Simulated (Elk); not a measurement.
The system is TlBr.

```
Tl Br
1.0
     3.98000    0.00000    0.00000
     0.00000    3.98000    0.00000
     0.00000    0.00000    3.98000
Tl Br
1 1
Direct
  0.00000 0.00000 0.00000
  0.50000 0.50000 0.50000
```

Base run:

| Property | Result |
| --- | --- |
| Program | Elk 11.2.3 (patched build) |
| Functional | TB-mBJ |
| Potentials or basis | APW+lo |
| rgkmax | 8 |
| k mesh | 7 × 7 × 7 |
| Occupations | fermi-dirac, width 0.05 eV |
| Spin | spin-orbit coupling, no magnetisation |

Its results: band gap on the k mesh 2.78 eV, indirect (least direct gap 3.05 eV).

Question: The run is repeated on the same cell with these changes: spin from spin-orbit coupling, no magnetisation to no spin polarisation; tasks from [0, 21, 33, 43, 53] to [0, 21]. What comes out?

Answer: Band gap on the k mesh 3.12 eV, direct.

Caveats: this is a model potential without an energy functional, so only levels have meaning; the mesh misses the band edges, which the band path finds closer together; spin-orbit coupling enters by a second variation, which tends to give splittings of heavy p shells too low and no reliable volumes (some runs); spin-orbit coupling is left out, which as a rule narrows the gap of such compounds by several tenths of an eV (some runs).

Wall times with 2 atoms in the input: TB-mBJ band structure, 3.3 min; TB-mBJ band structure with spin-orbit coupling, 14 min. They ran on 4 threads of Arm Neoverse V1. Launch command: `OMP_NUM_THREADS=4 elk`. Each time covers all that its run computed. The hosts were shared with other jobs, which can slow a run.
